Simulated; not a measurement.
Input of a run:

Contents of input.yaml:

```yaml
crystal:
  lattice:
    - [3.8004703723, 0.0, 0.0]
    - [-1.9002351861, 3.2913038887, 0.0]
    - [0.0, 0.0, 7.0790864]
  atoms:
    - { symbol: Te, position: [0.6666666667, 0.3333333333, 0.2265916] }
    - { symbol: Te, position: [0.3333333333, 0.6666666667, 0.7734084] }
    - { symbol: Si, position: [0.0, 0.0, 0.0] }
kpoints:
  mp_grid: { grid: [8, 8, 4] }
  band_path:
    path:
      - [0.0, 0.0, 0.0]
      - [0.5, 0.0, 0.0]
      - [0.3333333333, 0.3333333333, 0.0]
      - [0.0, 0.0, 0.0]
      - [0.0, 0.0, 0.5]
      - [0.5, 0.0, 0.5]
      - [0.3333333333, 0.3333333333, 0.5]
      - [0.0, 0.0, 0.5]
    npoints: 6
scf:
  occupations: { method: fermi_dirac, width: 0.05 }
hamiltonian:
  xc: pbesol
  pseudopotentials: { kind: all_electron, lapw: { basis_error: 0.002 } }
output:
  forces: true
  stress: true
  eigenvalues: true
```

Potentials or basis: all-electron LAPW, scalar-relativistic.

Command:

```console
$ dft run input.yaml --threads 2 --pin off --max-ram 8192MiB --backend cpu --events-out ev --progress --plain --runs-dir out
```

Estimate the largest force.

0.080 eV/Å.

Estimate the pressure.

-1.5 GPa.

What does it give for the band gap along the path?

None (metal or under the smearing width).

Forces in eV/Å, atoms in the order of the input:
```
Te   0.000  0.000  0.080
Te   0.000  0.000 -0.080
Si   0.000  0.000  0.000
```

Caveat: spin-orbit coupling is left out, which moves the levels of the heavy elements; this functional lacks dispersion, which binds the layers, so the pressure and a relaxed spacing across them are unreliable.

The PBEsol band structure behind this (3 atoms in its input) took 10 s (wall time) on 2 threads of Arm Neoverse V1, with a peak memory of 0.35 GiB. The host was shared, so the time is rough. The program was a development build.
